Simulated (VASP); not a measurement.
The system is LuSi2Rh2.

```xyz
5
Lattice="-2.0025 2.0025 4.9150 2.0025 -2.0025 4.9150 2.0025 2.0025 -4.9150" Properties=species:S:1:pos:R:3 pbc="T T T"
Lu    0.0000    0.0000    0.0000
Si    0.0000    0.0000    3.5585
Si    0.0000    0.0000    6.2715
Rh    0.0000    2.0025    2.4575
Rh    2.0025    0.0000    2.4575
```

```yaml
Program: VASP 6.6.1
Task: relaxation of cell and atoms
Functional: PBEsol
Potentials_or_basis: VASP PAW PBE potentials, release 64 (Lu, Si, Rh_pv)
Cutoff: 600 eV
k_mesh: 12 × 12 × 12
Occupations: gaussian, width 0.1 eV
Spin: no spin polarisation
```

At the start: pressure 6.5 GPa; volume 15.77 Å³/atom.

Q: Where does the relaxation end?

A: Over 13 steps the energy falls by 119.1 meV/atom and the volume is 15.62 Å³/atom (-1.0 %); space group I4/mmm (No. 139, to 0.05 Å).

Step by step:
```tsv
step	energy change (eV)	largest force (eV/Å)	pressure (GPa)	volume (Å³)
1	0.0000	3.2484	6.53	78.84
2	-0.1828	0.3612	-14.31	86.39
3	-0.3675	1.0560	-7.25	83.09
4	-0.5751	0.5856	0.11	77.81
5	-0.5848	0.1862	-1.40	78.65
6	-0.5891	0.3287	1.66	77.54
7	-0.5932	0.1194	0.37	77.99
8	-0.5954	0.0576	-0.15	78.18
9	-0.5954	0.0506	-0.20	78.20
10	-0.5956	0.0110	0.12	78.04
11	-0.5956	0.0174	0.07	78.06
12	-0.5956	0.0118	-0.05	78.10
13	-0.5956	0.0005	-0.01	78.09
```

Final structure:
```
Lu Si Rh
1.0
    -1.99213    1.99213    4.91901
     1.99213   -1.99213    4.91901
     1.99213    1.99213   -4.91901
Lu Si Rh
1 2 2
Cartesian
  0.0000 0.0000 0.0000
  0.0000 0.0000 3.7366
  0.0000 0.0000 6.1014
  0.0000 1.9921 2.4595
  1.9921 0.0000 2.4595
```

Caveat: the PAW data sets were made with another functional, which shifts forces and pressure a little.

Timing: the PBEsol cell relaxation behind this (5 atoms in its input) took 80 min of wall time on one MPI rank of Intel Xeon 6975P-C (Granite Rapids). Command: `mpirun -np 1 vasp_std > vasp.out`. The host was shared, so the time is rough.
